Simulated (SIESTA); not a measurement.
# TaS2 under changes of volume

One of the cells (20.758 Å³/atom); the others are scaled copies at fixed shape and fractional positions:

```
CELL_PARAMETERS angstrom
1.67987 0.96987 6.37032
-1.67987 0.96987 6.37032
0.00000 -1.93974 6.37032
ATOMIC_POSITIONS crystal
Ta 0.16675 0.16675 0.16675
S 0.41845 0.41845 0.41845
S 0.58181 0.58181 0.58181
```

Measurements of this composition are mostly on another form, of space group No. 194.

- Program: SIESTA 5.4.2
- Functional: PBE
- Potentials or basis: PseudoDojo 0.4 standard (PBE files)
- Basis: DZP (energy shift 0.002 Ry)
- Grid cutoff: 800 Ry
- Energy shift: 0.002 Ry
- k mesh: 9 × 9 × 9
- Occupations: fermi-dirac, width 0.05 eV
- Spin: no spin polarisation

```csv
volume (Å³/atom),energy over the lowest point (meV/atom),pressure (GPa),largest force (eV/Å)
19.130,55.39,11.9,1.567
19.537,?,?,?
19.944,12.62,5.3,0.819
20.758,0.00,-0.1,0.174
21.165,3.20,-2.3,0.126
21.572,11.87,-4.4,0.393
```

What does the run at 19.537 Å³/atom give?

Energy over the lowest point 29.83 meV/atom; pressure 8.4 GPa; largest force 1.177 eV/Å.

Worked out: A Birch-Murnaghan fit of order 3 (a polynomial in V^(-2/3)) to the other rows has its minimum at 20.74 Å³/atom with B0 = V·E''(V) = 123 GPa and B' = 4.3 at fixed shape and positions, which overstates the stiffness. It gives 29.83 meV/atom at 19.537 Å³/atom, against the run's 29.83, and -dE/dV = 8.4 GPa, against 8.4.

Energies are extrapolated to zero smearing.

Caveats: semicore shells carry a single zeta, which can move pressures by several GPa and volumes by a few percent; the basis of atomic orbitals isn't converged, which shifts pressures, moduli and gaps; forces of over 1 eV/Å show positions far from the minimum, so gaps and moduli don't describe the material at rest (some runs).

Timing: 6 timed runs behind this (PBE single point; inputs of 3 atoms) took 3.4 to 4.2 min of wall time each (median 3.8 min), on one thread of Arm Neoverse V2. Launch command of the longest: `siesta TaS2.fdf > TaS2.out 2>&1`. The hosts were shared with other jobs.
